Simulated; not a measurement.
# Nb2O5 (C2): single point with PBE

Aim: the single point of Nb2O5 with PBE.

Program: an electronic-structure code. These are calculated values, not measurements. Logs are shortened: lines on timing, memory, paths and dates and some standing lists are left out, and cuts for length are marked.

**1. The cell of the first run**

The structure is monoclinic, space group C2 (No. 5). The conventional cell has a = 6.182 Å, b = 5.253 Å, c = 5.890 Å, α = 90.00°, β = 118.38°, γ = 90.00°. Around Nb (site symmetry 1) lie 5 O at 1.92 to 2.18 Å. O (site symmetry 1) has 2 Nb at 1.94 to 2.09 Å as nearest neighbours. Around O (site symmetry 1) lie 2 Nb at 1.92 to 2.05 Å. Around O (site symmetry 2) lie 4 Nb at 2.18 to 2.41 Å and 2 O at 2.36 Å.

The cell comes from a database or a generator and needn't be the stable form of this composition.

**2. Single point, PBE (strained by +1 %)**

File input.yaml:

```yaml
crystal:
  lattice:
    - [3.091102, -2.626306, 0.0]
    - [3.091102, 2.626306, 0.0]
    - [-2.800159, 0.0, 5.18205043]
  atoms:
    - { symbol: Nb, position: [0.150302, 0.229092, 0.295059] }
    - { symbol: Nb, position: [0.770908, 0.849698, 0.704941] }
    - { symbol: O, position: [0.362684, 0.791066, 0.353734] }
    - { symbol: O, position: [0.762114, 0.88408, 0.036049] }
    - { symbol: O, position: [0.11592, 0.237886, 0.963951] }
    - { symbol: O, position: [0.208934, 0.637316, 0.646266] }
    - { symbol: O, position: [0.71714, 0.28286, 0.5] }
hamiltonian:
  xc: pbe
  pseudopotentials: { kind: paw }
kpoints:
  mp_grid: { grid: [5, 5, 4] }
scf:
  occupations: { method: fermi_dirac, width: 0.05 }
output:
  forces: true
  stress: true
  eigenvalues: true
  write_density: true
  write_potential: true
  elf: true
  volumetric_format: npy
```

Potentials or basis: built-in PAW.

Started as:

```
$ dft run input.yaml --threads 4 --pin off --max-ram 11264MiB --backend cpu --events-out ev --progress --plain --runs-dir out
```

Log:

```text
Warning: RAYON_NUM_THREADS=4 ignored (pool sized by the plan → 4); use --threads N
Engine: dft, x86_64-unknown-linux-gnu
Pseudopotentials: kind: paw
Pseudopotential: Nb, paw, valence charge 13, recommended cutoff 420 eV (normal), Nb.paw
Pseudopotential: O, paw, valence charge 6, recommended cutoff 420 eV (normal), O.paw
Functional definition: PBE
  parameter kappa = 0.804
  parameter beta = 0.06672455060314922
  exchange = pbe_x(kappa = kappa, mu = beta*pi^2/3)
  correlation = pbe_c(beta = beta)
Crystal: 7 atoms, lattice volume = 84.138 Å³
Basis set: ecut = 420 eV, 1665 PW (Γ), exchange–correlation on 60×60×80 points (8 copies of the dense FFT grid, shifted against one another)
Bands: 35, of which v1, the nominal top of the filled ones, is band 28 counted from 1 (27 counted from 0)
Symmetry: 2 space group operations
Space group: C2 (ITA 5), of the structure as read, at distance tolerance 4.4e-5 Å
k-points: 33 of 100 (time reversal used)
Non-local potential: Nb, projectors of the file, l = 0: 3, l = 1: 2, l = 2: 2, l = 3: 1
Non-local potential: O, projectors of the file, l = 0: 2, l = 1: 2, l = 2: 1
PAW form: soft (Blöchl's): semilocal exchange-correlation on the pseudo side does not see the compensation charge
PAW one-centre angular grid: Nb, 590 points (default); XC on 64 Gauss nodes
PAW one-centre angular grid: O, 110 points (default); XC on 64 Gauss nodes
Initial density: superposition of atomic densities (neutral atoms: chi_scale 0, normalization atom), corrected by the library's trained network
Initial wavefunctions: pseudopotential atomic-orbital guess
Functional: x = pbe(κ = 0.804, μ = 0.2195149727645171), c = pbe(β = 0.06672455060314922)
SCF iter   1: F=—  HF=-11945.440041 eV  |F-HF|=—  |Δ(HF+E_count)|=         —  Δρ=7.25e-3  dr2=2.33e-2  ethr=1.77e-3  ⟨swp⟩=6.1  Hψ=4785  notcnv=0
preconditioner: auto → Resta (q_TF=auto, 2.549 Å⁻¹)  ε∞=7.4  [insulator: Δε(μ)=1.943 eV  Ē_g=10.096 eV  σ=0.050 eV  W_gap=1.00  n_scr=28 (ndim 8)  ℏωp=25.6 eV  f_vac=0.060  D(μ)=0.00/eV (n_scr^D=0)  ε∞_Penn≈7.4]
SCF iter   2: F=—  HF=-11945.441102 eV  |F-HF|=—  |Δ(HF+E_count)|=   1.06e-3  Δρ=3.93e-3  dr2=5.54e-3  ethr=4.17e-5  ⟨swp⟩=2.5  Hψ=1984  notcnv=0  defer=13
SCF iter   3: F=—  HF=-11945.441987 eV  |F-HF|=—  |Δ(HF+E_count)|=   8.85e-4  Δρ=1.86e-3  dr2=2.07e-3  ethr=9.90e-6  ⟨swp⟩=2.0  Hψ=1657  notcnv=0  defer=13
SCF iter   4: F=—  HF=-11945.442344 eV  |F-HF|=—  |Δ(HF+E_count)|=   3.57e-4  Δρ=3.34e-4  dr2=1.18e-4  ethr=3.70e-6  ⟨swp⟩=2.0  Hψ=1560  notcnv=0  defer=13
SCF iter   5: F=—  HF=-11945.442410 eV  |F-HF|=—  |Δ(HF+E_count)|=   6.60e-5  Δρ=3.16e-4  dr2=8.11e-5  ethr=2.11e-7  ⟨swp⟩=2.0  Hψ=1755  notcnv=0  defer=13
SCF iter   6: F=—  HF=-11945.442404 eV  |F-HF|=—  |Δ(HF+E_count)|=   6.29e-6  Δρ=8.98e-5  dr2=7.68e-6  ethr=1.45e-7  ⟨swp⟩=2.0  Hψ=1703  notcnv=0  defer=13
SCF iter   7: F=—  HF=-11945.442409 eV  |F-HF|=—  |Δ(HF+E_count)|=   5.41e-6  Δρ=2.87e-5  dr2=7.79e-7  ethr=1.37e-8  ⟨swp⟩=2.0  Hψ=1630  notcnv=0  defer=13
SCF iter   8: F=—  HF=-11945.442410 eV  |F-HF|=—  |Δ(HF+E_count)|=   8.93e-7  Δρ=3.18e-5  dr2=7.97e-7  ethr=1.39e-9  ⟨swp⟩=2.0  Hψ=1751  notcnv=0  defer=13
SCF iter   9: F=-11945.442410 eV  HF=-11945.442410 eV  |F-HF|=3.30e-8  |Δ(HF+E_count)|=   6.73e-8  Δρ=4.99e-6  dr2=2.07e-8  ethr=1.79e-10  ⟨swp⟩=11.0  Hψ=8189  notcnv=0
SCF 1 converged in 9 iterations: F = -11945.442410 eV  dr2 = 2.07e-8
SCF converged after 9 iterations
Free energy (F): -11945.442410 eV
Harris-Foulkes:  -11945.442410 eV  (|F-HF|=3.30e-8)
Internal energy: -11945.442410 eV  (E = F + TS)
E sigma→0 (E₀):  -11945.442410 eV
Fermi energy:    10.129789 eV
--- Per-component energies (eV) ---
  E_band       = -343.121314
  E_kinetic    = 1652.473068
  E_local      = -3701.903137  (includes V_loc(G=0)·N_el)
  E_nonlocal   = 469.979569
  E_hartree    = 1258.229728
  E_xc         = -717.417854
  E_vxc        = -892.969928  (∫ρ·V_xc dr)
  E_paw        = -6932.033252  (= ΣΔE_a)
  E_vpaw       = -387.171393  (= ΣTr[D̂ρ^β])
  E_aug_tail   = 0.012129  (compensation charges beyond the density's cutoff)
  E_ewald      = -3974.782662
  E_smearing   = -0.000000  (= −TS)
  E_closure    = -0.000000  (closes the sum)
  Σ components = -11945.442410   (vs F -11945.442410, Δ=0.00e0)
--- Forces (eV/Å), atoms counted from 1 ---
  atom   1  Nb     0.00072872    -0.33174636    -0.64808970
  atom   2  Nb    -0.00072872    -0.33174636     0.64808970
  atom   3  O      0.20937624     0.28971965     0.28082468
  atom   4  O      0.73442597    -0.05319032    -0.44035912
  atom   5  O     -0.73442597    -0.05319032     0.44035912
  atom   6  O     -0.20937624     0.28971965    -0.28082468
  atom   7  O      0.00000000     0.19045751     0.00000000
  max |Σ_I F_I| component: 2.35e-5 eV/Å
--- Stress (GPa, compression-positive) ---
       -6.252284      -0.000000      -0.558759
       -0.000000      -5.329220      -0.000000
       -0.558760      -0.000000     -12.093360
  P = ⅓ Tr σ = -7.8916 GPa (-78.916 kbar)
--- Band table (eV; the first three rows and the last of 33) ---
  k-point 0: bands = ["-46.2962", "-46.2490", "-22.6749", "-22.4856", "-22.3286", "-22.3135", "-22.2549", "-22.1277", "-9.2642", "-7.6362", "-7.5241", "-7.2971", "-7.1035", "3.6505", "3.8927", "4.3238", "4.6991", "5.5849", "5.6742", "5.9084", "6.4429", "6.5868", "6.9089", "7.3010", "7.5887", "7.8331", "8.1924", "9.1840", "12.1039", "12.2224", "12.4946", "13.0261", "13.1721", "13.8739", "14.3343"]
  k-point 1: bands = ["-46.2893", "-46.2559", "-22.6164", "-22.4914", "-22.3685", "-22.2893", "-22.2465", "-22.1784", "-9.0910", "-7.6897", "-7.5592", "-7.4652", "-7.0579", "3.6752", "3.9992", "4.1816", "4.9474", "5.1837", "5.7298", "5.9540", "6.3357", "6.5090", "7.2322", "7.4564", "7.5730", "7.8291", "8.3009", "8.9579", "11.9562", "12.2197", "12.7809", "13.0946", "13.3246", "13.6994", "14.3124"]
  k-point 2: bands = ["-46.2727", "-46.2726", "-22.5304", "-22.4806", "-22.4225", "-22.3040", "-22.2360", "-22.2225", "-8.8543", "-7.8696", "-7.5885", "-7.5674", "-7.0206", "3.7810", "3.9512", "4.2533", "4.8275", "5.0404", "5.6474", "6.0406", "6.2785", "6.9296", "7.1621", "7.4144", "7.5807", "8.1741", "8.3491", "8.4469", "12.2597", "12.4421", "12.4638", "13.1058", "13.2507", "13.8697", "14.3613"]
  k-point 32: bands = ["-46.2849", "-46.2555", "-22.6215", "-22.5512", "-22.4059", "-22.3395", "-22.2339", "-22.2030", "-8.1537", "-7.7786", "-7.6757", "-7.4352", "-7.2358", "3.6951", "3.8035", "4.5026", "4.6535", "5.1547", "5.7175", "5.9337", "6.2863", "6.5909", "7.1885", "7.4538", "7.5074", "8.0933", "8.6088", "8.7965", "11.3698", "11.6846", "11.8572", "12.6951", "13.3975", "14.0446", "14.2767"]
```

Wall time 1.7 s (4 threads of Intel Xeon 6975P-C (Granite Rapids), shared host); peak memory 0.46 GiB.

Results:

```yaml
Free_energy: -11945.4424 eV
Pressure: -7.9 GPa
Largest_force: 0.858 eV/Å
Band_gap_on_the_k_mesh: 1.97 eV, indirect (least direct gap 2.45 eV)
```

Forces on the atoms (eV/Å):
```
Nb   0.001 -0.332 -0.648
Nb  -0.001 -0.332  0.648
O    0.209  0.290  0.281
O    0.734 -0.053 -0.440
O   -0.734 -0.053  0.440
O   -0.209  0.290 -0.281
O    0.000  0.190  0.000
```

Stress tensor (GPa, compression positive):
```
 -6.25   0.00  -0.56
  0.00  -5.33   0.00
 -0.56   0.00 -12.09
```

Caveat: odd divisions of the mesh miss points on the zone boundary, where band edges often lie, so the gap on the mesh can be too wide; the pressure holds a Pulay correction of +0.7 GPa for the finite cutoff. A k mesh can miss the band edges.
